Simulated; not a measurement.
**Li3BrO: further runs on the relaxed cell**

The task here is to estimate one member of a computed series from the others.

Program: an electronic-structure code. Level of theory: DFT PBE, scalar-relativistic, plane waves, PAW. These are calculated values, not measurements.

### The system as given

The structure is cubic, space group Pm-3m (No. 221). The conventional cell has a = 3.987 Å, b = 3.987 Å, c = 3.987 Å, α = 90.00°, β = 90.00°, γ = 90.00°. Li (site symmetry 4/mmm) is surrounded by 2 O at 1.99 Å and 8 Li at 2.82 Å and 4 Br at 2.82 Å. Br (site symmetry m-3m) has 12 Li at 2.82 Å as nearest neighbours. O (site symmetry m-3m) is surrounded by 6 Li at 1.99 Å.

As a file:

```xyz
5
Lattice="3.9872 0.0000 0.0000 0.0000 3.9872 0.0000 0.0000 0.0000 3.9872" Properties=species:S:1:pos:R:3 pbc="T T T"
Li    1.9936    0.0000    0.0000
Li    0.0000    1.9936    0.0000
Li    0.0000    0.0000    1.9936
Br    1.9936    1.9936    1.9936
O     0.0000    0.0000    0.0000
```

This cell was relaxed beforehand with the same method: volume 12.68 Å³/atom, gap on the mesh 4.40 eV.

The first run:

input.yaml reads:

```yaml
crystal:
  lattice:
    - [3.9468780313, 0.0, 0.0]
    - [0.0, 3.9468780313, 0.0]
    - [0.0, 0.0, 3.9468780313]
  atoms:
    - { symbol: Li, position: [0.5, 0.0, 0.0] }
    - { symbol: Li, position: [0.0, 0.5, 0.0] }
    - { symbol: Li, position: [0.0, 0.0, 0.5] }
    - { symbol: Br, position: [0.5, 0.5, 0.5] }
    - { symbol: O, position: [0.0, 0.0, 0.0] }
basis:
  ecutwfc: 420
kpoints:
  mp_grid: { grid: [6, 6, 6] }
hamiltonian:
  xc: pbe
scf:
  occupations: { method: gaussian, width: 0.02 }
output:
  forces: true
  stress: true
  eigenvalues: true
  write_density: true
  write_potential: true
  elf: true
  volumetric_format: npy
```

Run with:

```console
$ dft run input.yaml --threads 1 --pin off --max-ram 2560MiB --backend cpu --events-out ev --progress --plain --runs-dir out
```

Among the steps run: Volume × 0.97; The cell scaled to 1.03 of its volume; Point at V/V0 = 0.94; The cell scaled to 1.06 of its volume; Point at V/V0 = 0.91; Point at V/V0 = 1.10; Volume × 0.88.

One table of the session follows, with a row left open; its other results are not shown here.

It belongs to the step «Fit of the equation of state». 

```
volume (Å³/atom)  energy above the lowest point (meV/atom)  pressure (GPa)  gap on the mesh (eV)
          11.156                                      34.6            8.13                  4.53
          11.536                                      18.4            5.60                  4.49
          11.916                                       7.7            3.44                  4.46
          12.297                                       1.9            1.59                  4.43
          12.677                                       0.0            0.00                  4.40
          13.057                                         ?               ?                     ?
          13.438                                       6.3           -2.54                  4.04
          13.945                                      16.6           -3.86                  3.83
```

Estimate the missing values for volume (Å³/atom) = 13.057.

Worked estimate for «energy above the lowest point (meV/atom)». A straight line through the neighbours (12.677, 0.0) and (13.438, 6.3) gives 0.0 + (6.3 − 0.0) × (13.057 − 12.677) / (13.438 − 12.677) = 3.1; a parabola fitted to 4 rows on both sides gives 1.7.

As computed: energy above the lowest point (meV/atom): 1.7; pressure (GPa): -1.37; gap on the mesh (eV): 4.21. In «energy above the lowest point (meV/atom)» the line misses by +1.4 and the parabola by 0.0.

Time and hardware: 9 of the runs behind this (inputs of 5 atoms) took 2.5 to 36 s of wall time each (median 2.9 s), on one thread of Arm Neoverse N1. Among them: PBE single point (7 runs), 2.5 to 3.9 s each; PBE cell relaxation, 23 s. Each time covers all that its run computed. The hosts were shared with other jobs. The program was a development build.
